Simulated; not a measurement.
**What DFT gives for CsCdBr3**

```
Cs Br Cd
1.0
     7.95880    0.00000    0.00000
    -3.97940    6.89252    0.00000
     0.00000    0.00000    6.80968
Cs Br Cd
2 6 2
Direct
  0.66670 0.33330 0.25000
  0.33340 0.66670 0.75000
  0.16670 0.83330 0.25000
  0.33340 0.16670 0.75000
  0.16670 0.33340 0.25000
  0.83330 0.16670 0.75000
  0.66660 0.83330 0.25000
  0.83330 0.66660 0.75000
  0.00000 0.00000 0.00000
  0.00000 0.00000 0.50000
```

Level: PBE, no spin polarisation; 420 eV; 4×4×4 Γ-centred mesh; fermi-dirac occupations (width 0.1 eV); the program, fixed geometry.

Q: Which element gives electrons and which takes them?

A: Bader charges in e: Cs +0.87, Cd +0.97, Br -0.62. In the mean Cd gives up most and Br takes most.

Q: Which atom feels the largest force, and which way?

A: The largest is on Br4 (and as large on other atoms): 0.32 eV/Å, components (-0.28, -0.16, 0.00). It makes 37° with the line to a nearest neighbour, Cd9 at 2.86 Å, pointing towards it.

Q: Is there a gap, and of what kind?

A: The gap is 2.75 eV, indirect (the least direct gap found is 2.76 eV). A semilocal functional usually gives too small a gap.

Q: What does the stress say?

A: The pressure is -0.7 GPa (compression positive), so with the atoms held at these fractions the cell would first shrink.

Q: Describe some of the short contacts.

A: Br–Cd at 2.86 Å: least valence density 0.24 e/Å³ and ELF 0.19 there. Cs–Br at 3.98 Å: least valence density 0.04 e/Å³ and ELF 0.03 there, so no covalent bond. Both are smooth PAW fields, read partly inside the augmentation spheres.

Q: Which orbitals make up the band edges?

A: Within 0.7 eV of the edges, the states project mainly on Br p (97 %) below the gap and on Cd s (54 %) and Br p (30 %) above it.

Q: Is it stable against the elements?

A: -1.28 eV an atom against the elements' usual phases (free molecules for gases, crystals otherwise, with no correction for O₂ or N₂), so it is bound against them; other compounds may still compete. Relaxing would lower it.

Origin: a database entry at a rescaled volume.

The run behind this (10 atoms in its input) took 1.9 min of wall time on one thread (processor not recorded). The program was a development build.
